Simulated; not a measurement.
GdCu2

The computed numbers are results of PBE+U (U_eff = 6 eV on Gd 4f), scalar-relativistic (collinear spin) in a plane-wave PAW code at 420 eV, 8×8×8 k-mesh, Gaussian smearing of 0.05 eV. The datasets are the program's generated set soft_2.

```
Cu Gd
1.0
    -2.17201    3.46641    3.68519
     2.17201   -3.46641    3.68519
     2.17201    3.46641   -3.68519
Cu Gd
4 2
Direct
  0.88643 0.33470 0.55173
  0.11357 0.66530 0.44827
  0.71703 0.66530 0.05173
  0.28297 0.33470 0.94827
  0.70765 0.95765 0.75000
  0.29235 0.04235 0.25000
```

The chain of runs began from a structure of the Materials Project database, expanded in volume; all values here are this work's own. Such entries can be computed or ordered models and not known phases.

The geometry is fixed. Moments are started on Gd in several ways. Signs follow the order of those atoms.

The starts:
- ferromagnetic
- no spin polarisation
- antiferromagnetic in the cell, signs +-

Which start ends lowest?

Lowest, alike within 0.5 meV/atom: ferromagnetic; antiferromagnetic in the cell, signs +-.

```json
{"start": "ferromagnetic", "largest typed moment (μB)": "7.83*", "ΔE (meV/atom)": "0.0", "gap on the mesh (eV)": "metal", "P (GPa)": "0.0", "final spin moments (μB)": "Gd 7.12"}
{"start": "no spin polarisation", "largest typed moment (μB)": "0.00", "ΔE (meV/atom)": "2885.9", "gap on the mesh (eV)": "metal", "P (GPa)": "4.1", "final spin moments (μB)": "none"}
{"start": "antiferromagnetic in the cell, signs +-", "largest typed moment (μB)": "7.00*", "ΔE (meV/atom)": "0.5", "gap on the mesh (eV)": "metal", "P (GPa)": "0.0", "final spin moments (μB)": "Gd 7.10, -7.10"}
```

A star marks runs that didn't start from the typed moments alone: they went on from the state of an earlier run.

One antiparallel order alone stands against the parallel one, so the ranking is far from complete.

The row without spin polarisation prices the pairing of the open shell's electrons, in one of several fillings that the shell can take under U, not a magnetic ordering energy.

Only orders that fit these small cells were tried, so the real crystal's order may be another.

No spin–orbit coupling, a notable omission for heavy elements. Site moments are of spin, integrated over atomic spheres.

Gd carries a robust local moment in GdCu2, but the calculation doesn't settle how these moments align. The parallel and antiparallel states are practically degenerate, while the moment barely changes between them (7.12 against 7.10 μB). This is what a half-filled 4f shell of Gd³⁺ should give: strong intra-atomic exchange fixes the spin, whereas the compact 4f orbitals hardly overlap with neighbouring atoms. Coupling between sites must therefore run mainly through the conduction electrons, as an oscillating RKKY interaction whose contributions can partly cancel. The small excess over the pure 4f spin value probably comes from Gd 5d states polarised by the 4f shell.

The near-tie is compatible with the noncollinear antiferromagnetism known for GdCu2, which points to competing exchange interactions, but it doesn't predict that order. Since the half-filled shell has essentially no orbital moment, the spin moment should account for nearly all of the local 4f moment. A single energy difference between the two alignments can't separate the individual exchange couplings or show their range.

Timing: 5 of the runs behind this (inputs of 6 atoms) took 30 s to 2.9 min of wall time each (median 66 s), on 4 threads of Arm Neoverse V2. For example: PBE+U single point (3 runs), 30 to 66 s each; PBE+U fixed-volume relaxation, 2.5 min. Launch command: `dft run input.yaml --threads 4 --pin off --max-ram 7168MiB --backend cpu --events-out ev --progress --plain --runs-dir out`. This isn't a like-for-like benchmark. The hosts were shared, and the program was a development build.
